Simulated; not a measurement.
**InGaAs2: O interstitial**

Theory: DFT PBE, scalar-relativistic, plane waves, PAW. Run with 420 eV cutoff, 3×3×3 k-mesh, Gaussian smearing of 0.10 eV, no spin polarisation.

Host crystal, relaxed:

```yaml
crystal:
  lattice:
    - [4.20908, 0.00000, 0.00000]
    - [0.00000, 4.20908, 0.00000]
    - [0.00000, 0.00000, 5.99974]
  atoms:
    - { symbol: In, position: [0.00000, 0.00000, 0.50000] }
    - { symbol: Ga, position: [0.50000, 0.50000, 0.00000] }
    - { symbol: As, position: [0.50000, 0.00000, 0.76927] }
    - { symbol: As, position: [0.00000, 0.50000, 0.23073] }
```

Supercell of 32 atoms, rows in host cell vectors: 0 2 -1; -2 0 1; 2 0 1. Atoms relax at the host's cell, keeping the symmetry that the supercell leaves at the site. The cell is small, so energies carry finite-size errors of tenths of an eV. The host is a metal.

Defect: O interstitial, charge 0.

Command:

```bash
dft run input.yaml --threads 4 --pin off --max-ram 10240MiB --backend cpu --events-out ev --progress --plain --runs-dir out
```

The input:

```yaml
crystal:
  lattice:
    - [0.0, 8.418163097, -5.9997409573]
    - [-8.418163097, 0.0, 5.9997409573]
    - [8.418163097, 0.0, 5.9997409573]
  atoms:
    - { symbol: In, position: [0.0, 0.0, 0.5] }
    - { symbol: In, position: [0.5, 0.75, 0.25] }
    - { symbol: In, position: [0.0, 0.25, 0.25] }
    - { symbol: In, position: [0.0, 0.75, 0.75] }
    - { symbol: In, position: [0.5, 0.5, 0.5] }
    - { symbol: In, position: [0.5, 0.0, 0.0] }
    - { symbol: In, position: [0.0, 0.5, 0.0] }
    - { symbol: In, position: [0.5, 0.25, 0.75] }
    - { symbol: Ga, position: [0.25, 0.75, 0.5] }
    - { symbol: Ga, position: [0.75, 0.5, 0.25] }
    - { symbol: Ga, position: [0.25, 0.0, 0.25] }
    - { symbol: Ga, position: [0.25, 0.5, 0.75] }
    - { symbol: Ga, position: [0.75, 0.25, 0.5] }
    - { symbol: Ga, position: [0.75, 0.75, 0.0] }
    - { symbol: Ga, position: [0.25, 0.25, 0.0] }
    - { symbol: Ga, position: [0.75, 0.0, 0.75] }
    - { symbol: As, position: [0.0, 0.0096357209, 0.7596357209] }
    - { symbol: As, position: [0.5, 0.7596357209, 0.5096357209] }
    - { symbol: As, position: [0.0, 0.2596357209, 0.5096357209] }
    - { symbol: As, position: [0.0, 0.7596357209, 0.0096357209] }
    - { symbol: As, position: [0.5, 0.5096357209, 0.7596357209] }
    - { symbol: As, position: [0.5, 0.0096357209, 0.2596357209] }
    - { symbol: As, position: [0.0, 0.5096357209, 0.2596357209] }
    - { symbol: As, position: [0.5, 0.2596357209, 0.0096357209] }
    - { symbol: As, position: [0.25, 0.9903642791, 0.4903642791] }
    - { symbol: As, position: [0.75, 0.7403642791, 0.2403642791] }
    - { symbol: As, position: [0.25, 0.2403642791, 0.2403642791] }
    - { symbol: As, position: [0.25, 0.7403642791, 0.7403642791] }
    - { symbol: As, position: [0.75, 0.4903642791, 0.4903642791] }
    - { symbol: As, position: [0.75, 0.9903642791, 0.9903642791] }
    - { symbol: As, position: [0.25, 0.4903642791, 0.9903642791] }
    - { symbol: As, position: [0.75, 0.2403642791, 0.7403642791] }
    - { symbol: O, position: [0.25, 0.5, 0.5] }
basis:
  ecutwfc: 420
  xc_grid: 2
kpoints:
  mp_grid: { grid: [3, 3, 3], shift: [0.0, 0.0, 0.0] }
hamiltonian:
  xc: pbe
scf:
  occupations: { method: gaussian, width: 0.1 }
output:
  forces: true
  stress: false
  eigenvalues: true
relax:
  adjacent_minimum: "off"
  f_tol: 0.025
  max_steps: 45
```

From the output:

```
Warning: RAYON_NUM_THREADS=4 ignored (pool sized by the plan → 4); use --threads N
Crystal: 33 atoms, lattice volume = 850.349 Å³
Basis set: ecut = 420 eV, 16585 PW (Γ), exchange–correlation on 144×144×144 points (8 copies of the dense FFT grid, shifted against one another)
Bands: 273, of which v1, the nominal top of the filled ones, is band 227 counted from 1 (226 counted from 0)
Symmetry: 4 space group operations
Space group: Fmm2 (ITA 42), of the structure as read, at distance tolerance 9.5e-5 Å
k-points: 8 of 27 (time reversal used)
relax step   1: F+E_penalty+E_count = -153317.27232093 eV  Δ(F+E_penalty+E_count) = +0.000e0 eV  max|allowed force component| = 8.008e-1 eV/Å  Δτ_max = 0.0000 Å
relax step   2: F+E_penalty+E_count = -153317.89247293 eV  Δ(F+E_penalty+E_count) = -6.202e-1 eV  max|allowed force component| = 6.491e-1 eV/Å  Δτ_max = 0.1949 Å
relax step   3: F+E_penalty+E_count = -153318.17378917 eV  Δ(F+E_penalty+E_count) = -2.813e-1 eV  max|allowed force component| = 1.089e0 eV/Å  Δτ_max = 0.1949 Å
relax step   4: F+E_penalty+E_count = -153318.30759720 eV  Δ(F+E_penalty+E_count) = -1.338e-1 eV  max|allowed force component| = 5.296e-1 eV/Å  Δτ_max = 0.0802 Å
relax step   5: F+E_penalty+E_count = -153318.47216937 eV  Δ(F+E_penalty+E_count) = -1.646e-1 eV  max|allowed force component| = 3.562e-1 eV/Å  Δτ_max = 0.1945 Å
relax step   6: F+E_penalty+E_count = -153318.53202555 eV  Δ(F+E_penalty+E_count) = -5.986e-2 eV  max|allowed force component| = 7.926e-2 eV/Å  Δτ_max = 0.0949 Å
relax step   7: F+E_penalty+E_count = -153318.53502092 eV  Δ(F+E_penalty+E_count) = -2.995e-3 eV  max|allowed force component| = 3.167e-2 eV/Å  Δτ_max = 0.0149 Å
relax step   8: F+E_penalty+E_count = -153318.53511012 eV  Δ(F+E_penalty+E_count) = -8.919e-5 eV  max|allowed force component| = 2.917e-2 eV/Å  Δτ_max = 0.0079 Å
relax step   9: F+E_penalty+E_count = -153318.53528156 eV  Δ(F+E_penalty+E_count) = -1.714e-4 eV  max|allowed force component| = 2.858e-3 eV/Å  Δτ_max = 0.0030 Å
SCF converged after 7 iterations
Free energy (F): -153318.535282 eV
E sigma→0 (E₀):  -153318.499769 eV
Fermi energy:    7.002387 eV
```

The relaxation gained 1.26 eV in 9 steps. It took 8.9 min on 4 threads of Intel(R) Xeon(R) Platinum 8488C (Sapphire Rapids), on a shared host, peak memory 4.9 GiB.